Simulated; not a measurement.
# LiH: the effect of functional

Crystal: LiH.

```
Li H
1.0
     0.00000    2.05024    2.05024
     2.05024    0.00000    2.05024
     2.05024    2.05024    0.00000
Li H
1 1
Direct
  0.00000 0.00000 0.00000
  0.50000 0.50000 0.50000
```

The cell isn't the ideal one: volume scaled by 1.02.

Alike in all runs:

- Program: an electronic-structure code
- Task: single point
- Potentials or basis: all-electron LAPW, scalar-relativistic
- Basis error allowed: 0.001 eV/atom
- k mesh: 11 × 11 × 11
- Occupations: fermi-dirac, width 0.05 eV
- Spin: no spin polarisation

Question: One run gave: gap on the mesh 2.99 eV; pressure -2.9 GPa. Which functional did it use?
A. LDA
B. PBEsol
C. r2SCAN

Answer: B.

| functional | cutoff | gap on the mesh (eV) | pressure (GPa) |
| --- | --- | --- | --- |
| LDA | 172 eV (chosen from the basis error) | 2.86 | -4.6 |
| PBEsol | 172 eV (chosen from the basis error) | 2.99 | -2.9 |
| r2SCAN | 173 eV (chosen from the basis error) | 3.86 | -2.3 |

Caveats: an odd mesh through Γ misses points on the zone boundary, where band edges often lie.

Runs at the PBE level aren't shown here.

Wall-clock times with 2 atoms in the input: LDA single point, 1.5 s; PBEsol single point, 1.6 s; r2SCAN single point, 2.2 s. They ran on one thread of Arm Neoverse V1. This isn't a like-for-like benchmark. The hosts were shared, so the times are rough. The program was a development build.
